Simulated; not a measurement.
**CuPd: the effect of functional**

The system is CuPd.

```
Pd Cu
1.0
     1.37240    0.79236    4.27447
    -1.37240    0.79236    4.27447
     0.00000   -1.58471    4.27447
Pd Cu
1 1
Direct
  0.50000 0.50000 0.50000
  0.00000 0.00000 0.00000
```

The cell comes from a database or a generator and needn't be the stable form of this composition.

The cell isn't the ideal one: volume scaled by 1.04.

Alike in all runs:

```yaml
Program: an electronic-structure code
Task: single point
Potentials_or_basis: all-electron LAPW, scalar-relativistic
Cutoff: 278 eV (chosen from the basis error)
Basis_error_allowed: 0.001 eV/atom
k_mesh: 11 × 11 × 11
Occupations: fermi-dirac, width 0.05 eV
Spin: no spin polarisation
```

| functional | pressure (GPa) |
| --- | --- |
| LDA | -15.3 |
| PBEsol | ? |
| r2SCAN | -6.6 |

Q: What does the run with functional PBEsol give?

A: Pressure -9.8 GPa.

Wall times with 2 atoms in the input: PBEsol single point, 49 s; LDA single point, 51 s; r2SCAN single point, 82 s. They ran on one thread of Intel Xeon at 2.7 GHz. Each time covers all that its run computed. The hosts were shared with other jobs. The program was a development build.
